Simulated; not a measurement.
# Co3W: further runs on the relaxed cell

One table from this session's results is given with a row withheld; the runs are named, their logs left out.

Method: DFT PBEsol, scalar-relativistic, plane waves, PAW.

2 further runs of the same task are left out: 2 set aside as unsound or not needed. Runs told in other sessions of the task aren't counted.

**The system as given**

It takes space group P6_3/mmc (No. 194, hexagonal). The conventional cell has a = 5.046 Å, b = 5.046 Å, c = 4.045 Å, α = 90.00°, β = 90.00°, γ = 120.00°. Around Co (site symmetry mm2) lie 8 Co at 2.45 to 2.60 Å and 4 W at 2.52 Å. Around W (site symmetry -6m2) lie 12 Co at 2.52 Å.

As a file:

```
CELL_PARAMETERS angstrom
5.04572 0.00000 0.00000
-2.52286 4.36972 0.00000
0.00000 0.00000 4.04508
ATOMIC_POSITIONS crystal
Co 0.83824 0.67648 0.25000
Co 0.16176 0.83824 0.75000
Co 0.32352 0.16176 0.25000
Co 0.16176 0.32352 0.75000
Co 0.83824 0.16176 0.25000
Co 0.67648 0.83824 0.75000
W 0.33333 0.66667 0.25000
W 0.66667 0.33333 0.75000
```

It is the result of an earlier relaxation at this level (volume 11.15 Å³/atom; gap on the mesh: none (metal), site moments up to 0.3 μB).

The first run:

input.yaml reads:

```yaml
crystal:
  lattice:
    - [4.994750257, 0.0, 0.0]
    - [-2.4973751285, 4.3255806081, 0.0]
    - [0.0, 0.0, 4.0042196219]
  atoms:
    - { symbol: Co, position: [0.8382398526, 0.6764797051, 0.25], spin: 0.35 }
    - { symbol: Co, position: [0.1617601474, 0.8382398526, 0.75], spin: 0.35 }
    - { symbol: Co, position: [0.3235202949, 0.1617601474, 0.25], spin: 0.35 }
    - { symbol: Co, position: [0.1617601474, 0.3235202949, 0.75], spin: 0.35 }
    - { symbol: Co, position: [0.8382398526, 0.1617601474, 0.25], spin: 0.35 }
    - { symbol: Co, position: [0.6764797051, 0.8382398526, 0.75], spin: 0.35 }
    - { symbol: W, position: [0.3333333333, 0.6666666667, 0.25] }
    - { symbol: W, position: [0.6666666667, 0.3333333333, 0.75] }
basis:
  ecutwfc: 420
kpoints:
  mp_grid: { grid: [12, 12, 10] }
hamiltonian:
  xc: pbesol
scf:
  occupations: { method: gaussian, width: 0.1 }
output:
  forces: true
  stress: true
  eigenvalues: true
  populations: true
magnetization:
  spin_polarized: true
relax:
  adjacent_minimum: "off"
  f_tol: 0.01
  max_steps: 30
  cell: { stress_tol: 0.1, fix: [volume] }
```

The run is started by

```sh
dft run input.yaml --threads 2 --pin off --max-ram 5120MiB --backend cpu --events-out ev --progress --plain --runs-dir out
```

Steps of the session up to this table: Volume × 0.97; Volume × 1.03; Volume × 0.94; The cell scaled to 1.06 of its volume; Point at V/V0 = 0.91; Volume × 1.10; Volume × 0.88.

One of the session's tables, all rows but one given; the rest of the session is left out.

It belongs to the step «Energy against volume». 

```
volume (Å³/atom)  energy above the lowest point (meV/atom)  pressure (GPa)  largest moment (μB)
           9.811                                     194.6           52.42                 0.00
          10.145                                     103.2           35.74                 0.06
          10.480                                      43.3           21.78                 0.19
          10.814                                      10.3            9.97                 0.26
          11.148                                       0.0            0.00                 0.32
          11.483                                         ?               ?                    ?
          11.817                                      34.0          -15.65                 0.39
          12.263                                      88.9          -23.55                 0.41
```

**Question.** Estimate the row for volume (Å³/atom) = 11.483.

Worked estimate for «energy above the lowest point (meV/atom)». A straight line through the neighbours (11.148, 0.0) and (11.817, 34.0) gives 0.0 + (34.0 − 0.0) × (11.483 − 11.148) / (11.817 − 11.148) = 17.0; a parabola fitted to 4 rows on both sides gives 9.1.

**Answer.** energy above the lowest point (meV/atom): 8.8; pressure (GPa): -8.47; largest moment (μB): 0.36. In «energy above the lowest point (meV/atom)» the line misses by +8.2 and the parabola by +0.3.

Caveats from the session: Warnings in the runs' records: negative readings unjudged, seeded moment not kept.

Wall times with 8 atoms in the input, where recorded: PBEsol fixed-volume relaxation (7 runs), 81 s to 2.1 min each on 2 threads of AMD EPYC 9R45 (Zen 5); PBEsol cell relaxation, 2.4 min on 2 threads of Intel Xeon 6975P-C (Granite Rapids). Each time covers all that its run computed. The hosts were shared, so the times are rough. The program was a development build.
